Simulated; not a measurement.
CsI:

```
Cs I
1.0
     4.56670    0.00000    0.00000
     0.00000    4.56670    0.00000
     0.00000    0.00000    4.56670
Cs I
1 1
Direct
  0.00000 0.00000 0.00000
  0.50000 0.50000 0.50000
```

```yaml
Program: an electronic-structure code
Task: relaxation of cell and atoms
Functional: HSE03
Potentials_or_basis: built-in PAW
Cutoff: "420 eV (not typed: the program's choice for these potentials)"
k_mesh: 3 × 3 × 3
Occupations: fermi-dirac, width 0.05 eV
Spin: no spin polarisation
```

At the start: volume 47.62 Å³/atom.

**Question.** Where does the relaxation end?

**Answer.** It ends after 4 steps and the volume is 50.06 Å³/atom (+5.1 %); space group Pm-3m (No. 221, to 0.05 Å).

The path:
| step | energy change (eV) | largest force (eV/Å) | volume (Å³) |
| --- | --- | --- | --- |
| 1 | 0.0000 | 0.0000 | 95.24 |
| 2 | -0.0055 | 0.0000 | 96.96 |
| 3 | -0.0095 | 0.0000 | 100.11 |
| 4 | -0.0097 | 0.0000 | 100.11 |

Final structure:
```
CELL_PARAMETERS angstrom
4.64330 0.00000 0.00000
0.00000 4.64330 0.00000
0.00000 0.00000 4.64330
ATOMIC_POSITIONS crystal
Cs 0.00000 0.00000 0.00000
I 0.50000 0.50000 0.50000
```

Caveat: the k mesh is coarse (spacing up to 0.46 Å⁻¹), so the values aren't converged, least of all with exact exchange; the plane-wave basis is chosen anew once the cell has moved, so the energies of steps on either side of that aren't comparable; the PAW data sets come from PBE, with cores solved anew for the run's functional, which leaves a small shift of forces and pressure.

Timing: the HSE03 cell relaxation behind this (2 atoms in its input) needed 90 s on 2 threads of Intel Xeon at 2.5 GHz (Skylake/Cascade Lake), with a peak memory of 0.84 GiB. The command was `dft run input.yaml --threads 2 --pin off --max-ram 5632MiB --backend cpu --events-out ev --progress --plain --runs-dir out`. The host was shared with other jobs. The program was a development build.
